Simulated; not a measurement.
CdPd₃: what symmetry allows forces and stress to be

```xyz
4
Lattice="3.9474 -0.0799 -0.0799 -0.0799 3.9399 0.0253 -0.0799 0.0253 3.9399" Properties=species:S:1:pos:R:3 pbc="T T T"
Cd    0.1649    0.0969    0.0969
Pd   -0.2267    1.7594    1.7594
Pd    1.9247   -0.0790    2.1079
Pd    1.9247    2.1079   -0.0790
```

Method: DFT PBE, scalar-relativistic, plane waves, PAW.

Settings: cutoff 420 eV, Γ-centred mesh 10×10×10 on the computed 4-atom cell, Gaussian smearing of 0.10 eV; no spin polarisation.

This distorted cell has space group Cm, with 2 operations.

Without a calculation: in which directions can each atom feel a force?

A force must be left unchanged by every operation that keeps its atom in place, so it lies in the space that those operations leave fixed. Atoms that the group maps onto each other feel forces of one size.
```json
{"atom": "Cd1", "site symmetry": "m", "operations at the site": "2", "equivalent to atom": "1", "allowed force (Cartesian)": "in the plane normal to (0.00, -0.71, 0.71)"}
{"atom": "Pd2", "site symmetry": "m", "operations at the site": "2", "equivalent to atom": "2", "allowed force (Cartesian)": "in the plane normal to (0.00, -0.71, 0.71)"}
{"atom": "Pd3", "site symmetry": "1", "operations at the site": "1", "equivalent to atom": "3", "allowed force (Cartesian)": "any direction"}
{"atom": "Pd4", "site symmetry": "1", "operations at the site": "1", "equivalent to atom": "3", "allowed force (Cartesian)": "any direction"}
```

That leaves 7 independent force components of 12, tied by 2 conditions that the forces sum to zero, so 5 remain. A relaxation in this cell that keeps the symmetry moves the atoms in these directions alone.

And the stress tensor?

It must be invariant under the point group, which leaves 4 independent components: yy = zz, xz = xy.

Do the computed values obey this?

Yes. Forces (eV/Å):
```
Cd1 -0.877 -1.923 -1.923
Pd2  1.131  2.984  2.984
Pd3 -0.127  0.535 -1.596
Pd4 -0.127 -1.596  0.535
```

Stress (GPa, compression positive, xx yy zz yz xz xy): 16.81 24.16 24.16 0.01 0.55 0.55. The program imposes the same operations on density, forces and stress, so this confirms the analysis and is no independent test of the calculation.

Cost: the PBE single point behind this (4 atoms in its input) needed 48 s of wall time on one thread (processor not recorded). The program was a development build.
